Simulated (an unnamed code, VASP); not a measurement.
## Cross-check of InAs between VASP and the unnamed code

One calculation is typed for both programs; each brings its own data sets. How far apart do they land? Of the first pair: The structure shown is the end of the unnamed-code relaxation below.

Method: plane waves, with VASP 6.6.1 beside it; LDA, in the unnamed code.

## Step 1: The starting structure

The structure is orthorhombic, space group Imm2 (No. 44). The conventional cell has a = 4.090 Å, b = 4.266 Å, c = 6.155 Å, α = 90.00°, β = 90.00°, γ = 90.00°. As has 4 In at 2.59 to 2.60 Å nearest. Nearest to In lie 4 As at 2.59 to 2.60 Å. Farther neighbours are not listed.

## Step 2: unnamed code: relaxation, LDA

The unnamed code runs on its PAW soft_1 files.

This run makes the geometry at which the two programs are then compared.

input.yaml reads:

```yaml
crystal:
  lattice:
    - [-0.0617024536, 2.9539801218, 3.0614266209]
    - [2.9539801218, -0.0617024536, 3.0614266209]
    - [2.8922776681, 2.8922776681, 0.0]
  atoms:
    - { symbol: As, position: [0.7473058788, 0.7473058788, 0.7526785462] }
    - { symbol: In, position: [0.0026941212, 0.0026941212, -0.0026785462] }
  conventional_axes: [[0, 0, 1], [1, -1, 0], [1, 1, -1]]
kpoints:
  mp_grid: { grid: [12, 12, 12], shift: [0.5, 0.5, 0.5] }
hamiltonian:
  xc: lda
  pseudopotentials: { kind: paw, paw: { folder: soft_1 }, xc_functional: pbe }
scf:
  occupations: { method: gaussian, width: 0.015 }
output:
  forces: true
  stress: true
  eigenvalues: true
relax:
  adjacent_minimum: "off"
  f_tol: 0.001
  max_steps: 60
  cell: { stress_tol: 0.01, fix: [a, angles] }
```

Run with:

```bash
dft run input.yaml --threads 4 --pin off --max-ram 10240MiB --backend cpu --events-out ev --progress --plain --runs-dir out
```

Numbers of over 12 decimals in the logs are rounded to 6 here.

The program printed:

```text
Engine: dft, aarch64-unknown-linux-gnu
Pseudopotentials: kind: paw
Pseudopotential: As, paw, valence charge 15, recommended cutoff 420 eV (normal), soft_1/As.paw
Pseudopotential: In, paw, valence charge 13, recommended cutoff 420 eV (normal), soft_1/In.paw
Functional definition: SPW92
  exchange = slater_x
  correlation = pw_c
Crystal: 2 atoms, lattice volume = 53.405 Å³
Basis set: ecut = 420 eV, 1027 PW (Γ)
Bands: 18, of which v1, the nominal top of the filled ones, is band 14 counted from 1 (13 counted from 0)
Symmetry: 2 space group operations
Space group: Cm (ITA 8), of the structure as read, at distance tolerance 3.8e-5 Å
k-points: 468 of 1728 (time reversal used)
Non-local potential: As, projectors of the file, l = 0: 2, l = 1: 2, l = 2: 3, l = 3: 1
Non-local potential: In, projectors of the file, l = 0: 2, l = 1: 2, l = 2: 2, l = 3: 1
PAW form: soft (Blöchl's): semilocal exchange-correlation on the pseudo side does not see the compensation charge
PAW frozen core: As, regenerated for the run's functional, and the local potential with it (the file was generated under x = pbe(κ = 0.804, μ = 0.219515), c = pbe(β = 0.066725))
PAW frozen core: In, regenerated for the run's functional, and the local potential with it (the file was generated under x = pbe(κ = 0.804, μ = 0.219515), c = pbe(β = 0.066725))
PAW one-centre angular grid: As, 590 points (default); XC on 64 Gauss nodes
PAW one-centre angular grid: In, 590 points (default); XC on 64 Gauss nodes
Initial density: superposition of atomic densities (chi_scale 0.1, normalization cell, long waves kept (reshape's long-wave potential 0.00 eV rms))
Initial wavefunctions: pseudopotential atomic-orbital guess
Functional: x = slater, c = lda
SCF iter   1: F=—  HF=-10231.411995 eV  |F-HF|=—  |Δ(HF+E_count)|=         —  Δρ=2.88e-2  dr2=3.98e-1  ethr=3.10e-3  ⟨swp⟩=6.0  Hψ=42643  notcnv=0
preconditioner: auto → none  [insulator: Δε(μ)=0.487 eV  Ē_g=14.808 eV  σ=0.015 eV  W_gap=1.00  n_scr=14 (ndim 8)  ℏωp=21.6 eV  f_vac=0.003  D(μ)=0.00/eV (n_scr^D=0)  ε∞_Penn≈3.1]
SCF iter   2: F=—  HF=-10231.297633 eV  |F-HF|=—  |Δ(HF+E_count)|=   1.14e-1  Δρ=1.28e-2  dr2=6.47e-2  ethr=1.42e-3  ⟨swp⟩=2.0  Hψ=14040  notcnv=0
SCF iter   3: F=—  HF=-10231.282843 eV  |F-HF|=—  |Δ(HF+E_count)|=   1.48e-2  Δρ=2.64e-3  dr2=7.92e-3  ethr=2.31e-4  ⟨swp⟩=2.6  Hψ=17497  notcnv=0
SCF iter   4: F=—  HF=-10231.279364 eV  |F-HF|=—  |Δ(HF+E_count)|=   3.48e-3  Δρ=7.26e-4  dr2=1.34e-4  ethr=2.83e-5  ⟨swp⟩=3.0  Hψ=18477  notcnv=0
SCF iter   5: F=—  HF=-10231.279389 eV  |F-HF|=—  |Δ(HF+E_count)|=   2.51e-5  Δρ=1.87e-4  dr2=6.36e-6  ethr=4.80e-7  ⟨swp⟩=3.0  Hψ=16817  notcnv=0
SCF iter   6: F=—  HF=-10231.279396 eV  |F-HF|=—  |Δ(HF+E_count)|=   6.19e-6  Δρ=3.31e-5  dr2=5.89e-7  ethr=2.27e-8  ⟨swp⟩=2.9  Hψ=15310  notcnv=0
SCF iter   7: F=-10231.279395 eV  HF=-10231.279395 eV  |F-HF|=1.83e-8  |Δ(HF+E_count)|=   2.20e-7  Δρ=6.10e-6  dr2=1.61e-8  ethr=3.57e-10  ⟨swp⟩=6.0  Hψ=39746  notcnv=0
SCF 1 converged in 7 iterations: F = -10231.279395 eV  dr2 = 1.61e-8
  greatest PAW one-centre occupation: 0.999 electrons in one spin orbital (limit 2), on the As atom at site 0 (counted from 0), in its partial waves of l = 2
relax step   1: F+E_penalty+E_count = -10231.27939538 eV  Δ(F+E_penalty+E_count) = +0.000e0 eV  max|allowed force component| = 9.651e-2 eV/Å  Δτ_max = 0.0000 Å  P = +1.505 GPa  Ω = 53.405 Å³  fix = [a, alpha, beta, gamma]  reactions: a +3.925 GPa; beta +0.006 GPa/rad  (7 SCF iters, dr2 threshold 1.00e-7 eV, accepted)
[...]
relax step   2: F+E_penalty+E_count = -10231.28029728 eV  Δ(F+E_penalty+E_count) = -9.019e-4 eV  max|allowed force component| = 2.684e-2 eV/Å  Δτ_max = 0.0077 Å  P = +1.013 GPa  Ω = 53.766 Å³  energy of the carried Pulay correction = -5.297e-5 eV  fix = [a, alpha, beta, gamma]  reactions: a +3.176 GPa; beta +0.005 GPa/rad  (4 SCF iters, dr2 threshold 2.00e-7 eV, accepted)
[...]
relax step   3: F+E_penalty+E_count = -10231.28038093 eV  Δ(F+E_penalty+E_count) = -8.365e-5 eV  max|allowed force component| = 4.420e-4 eV/Å  Δτ_max = 0.0022 Å  P = +1.101 GPa  Ω = 53.701 Å³  energy of the carried Pulay correction = -4.341e-5 eV  fix = [a, alpha, beta, gamma]  reactions: a +3.304 GPa; beta +0.005 GPa/rad  (4 SCF iters, dr2 threshold 4.50e-8 eV, accepted)
[...]
relax step   4: F+E_penalty+E_count = -10231.28042586 eV  Δ(F+E_penalty+E_count) = -4.493e-5 eV  max|allowed force component| = 4.615e-4 eV/Å  Δτ_max = 0.0000 Å  P = +1.101 GPa  Ω = 53.701 Å³  fix = [a, alpha, beta, gamma]  reactions: a +3.304 GPa; beta +0.005 GPa/rad  stress off target by 8.53e-3 GPa on what of the cell is left free  SCF on the basis re-selected at this cell (its energy is not comparable with the rows above)  (6 SCF iters)
basis re-selected at this cell: Δ(F+E_penalty+E_count) = -4.493e-5 eV, ΔP = +0.000 GPa vs the last step (what re-selecting the basis moved, of the pressure what is left beyond the Pulay correction that the steps carried, after the strain that the cell walked since its last selection, with what the two solves' SCF thresholds leave and, on support functions, any second-order correction that the steps lacked; it is no m [...]
SCF converged after 6 iterations
Free energy (F): -10231.280426 eV
Harris-Foulkes:  -10231.280426 eV  (|F-HF|=1.82e-12)
Internal energy: -10231.280426 eV  (E = F + TS)
E sigma→0 (E₀):  -10231.280426 eV
Fermi energy:    7.984642 eV
--- Per-component energies (eV) ---
  E_band       = -317.929642
  E_kinetic    = 319.176519
  E_local      = -3445.029535  (includes V_loc(G=0)·N_el)
  E_nonlocal   = -59.439594
  E_hartree    = 1714.899310
  E_xc         = -212.654291
  E_vxc        = -165.088912  (∫ρ·V_xc dr)
  E_paw        = -6001.892755  (= ΣΔE_a)
  E_vpaw       = -397.346810  (= ΣTr[D̂ρ^β])
  E_aug_tail   = 0.000071  (compensation charges beyond the density's cutoff)
  E_ewald      = -2548.699915
  E_core_change = 2.359764  (= ΣΔE_core)
  E_smearing   = -0.000000  (= −TS)
  E_closure    = 0.000000  (closes the sum)
  Σ components = -10231.280426   (vs F -10231.280426, Δ=0.00e0)
--- Forces (eV/Å), atoms counted from 1 ---
  atom   1  As     0.00000023     0.00000023     0.00046156
  atom   2  In    -0.00000032    -0.00000032    -0.00046144
  max |Σ_I F_I| component: 1.23e-7 eV/Å
--- Stress (GPa, compression-positive) ---
        1.647788       1.656317      -0.003318
        1.656317       1.647788      -0.003318
       -0.003318      -0.003318       0.007093
  P = ⅓ Tr σ = 1.1009 GPa (11.009 kbar)
--- Band table (eV; the first three rows and the last of 468) ---
  k-point 0: bands = [... 10 lower, -4.3533, 7.0229, 7.6371, 7.6843, 8.1881, 11.4050, 11.7118, 11.8205]
  k-point 1: bands = [... 10 lower, -4.2428, 6.2346, 7.3583, 7.5987, 8.6934, 11.5106, 11.5356, 12.2466]
  k-point 2: bands = [... 10 lower, -3.9858, 5.0160, 7.0753, 7.4051, 8.9340, 11.6838, 11.8475, 12.7719]
  k-point 467: bands = [... 10 lower, -2.6995, 1.8700, 6.0926, 6.5256, 8.9675, 12.0861, 12.4504, 14.6861]
--- Relaxed structure (3 steps of the walk, 3 accepted, 1 SCFs on fresh bases) ---
  F+E_penalty+E_count = -10231.28042586 eV   max|allowed force component| = 4.615e-4 eV/Å   (the final SCF, on the basis selected at the relaxed cell)
  cell:  # Å, volume = 53.7008 Å³
    - [-0.062198, 2.954475, 3.077391]
    - [2.954475, -0.062198, 3.077391]
    - [2.8922776681, 2.8922776681, 2.4633002191060747e-13]
  atoms:
    - { symbol: As, position: [0.746400, 0.746400, 0.753589] }
    - { symbol: In, position: [0.00360048, 0.00360048, -0.00358908] }
```

Wall time 50 s (4 threads of Arm Neoverse V1, shared host); peak memory 0.76 GiB.

(Continued in part 2 of 5.)

[Lines on the potential files, build, host, timing and source positions are cut from VASP's logs without a mark.]

[Logs are printed without paths, hosts, clocks, repeated set-up lines and the standing remarks that a program may print on its own settings, such as how far it seeks lower states.]

[Hosts, paths, dates, database ids (printed as entryN), source tags and the programs' standing remarks are cut or masked in the printed files.]

[VASP runs that did not converge can be left out without a line of their own.]
